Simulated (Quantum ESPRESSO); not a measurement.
Sn2Ir under changes of volume

One of the cells (21.217 Å³/atom); the others are scaled copies at fixed shape and fractional positions:

```
Ir Sn
1.0
     0.00000    3.16900    3.16900
     3.16900    0.00000    3.16900
     3.16900    3.16900    0.00000
Ir Sn
1 2
Cartesian
  0.0000 0.0000 0.0000
  4.7535 4.7535 4.7535
  1.5845 1.5845 1.5845
```

* Program: Quantum ESPRESSO 7.5
* Functional: LDA
* Potentials or basis: GBRV 1.5 LDA
* Cutoff: 925 eV
* Density cutoff: 7401 eV
* k mesh: 7 × 7 × 7
* Occupations: fermi-dirac, width 0.05 eV
* Spin: no spin polarisation

| volume (Å³/atom) | energy over the lowest point (meV/atom) | pressure (GPa) |
| --- | --- | --- |
| 19.944 | 16.84 | 6.4 |
| 20.368 | 4.08 | 2.9 |
| 20.792 | 0.00 | -0.1 |
| 21.217 | ? | ? |
| 21.641 | 12.72 | -4.8 |
| 22.065 | 27.51 | -6.7 |
| 22.490 | 46.95 | -8.4 |

Problem. What does the run at 21.217 Å³/atom give?

Solution. Energy over the lowest point 3.24 meV/atom; pressure -2.6 GPa.

Worked out: A Birch-Murnaghan fit of order 3 (a polynomial in V^(-2/3)) to the other rows has its minimum at 20.81 Å³/atom with B0 = V·E''(V) = 135 GPa and B' = 6.7. It gives 3.21 meV/atom at 21.217 Å³/atom, against the run's 3.24, and -dE/dV = -2.5 GPa, against -2.6.

Energies are extrapolated to zero smearing.

Run times: 7 timed runs behind this (LDA single point; inputs of 3 atoms) needed 36 to 44 s of wall time each (median 40 s), on 2 MPI ranks of AMD EPYC 7R43 (Zen 3). Launch command: `OMP_NUM_THREADS=1 mpirun -n 2 pw.x -nk 2 -in pw.in > pw.out`. The hosts were shared with other jobs, which can slow a run.
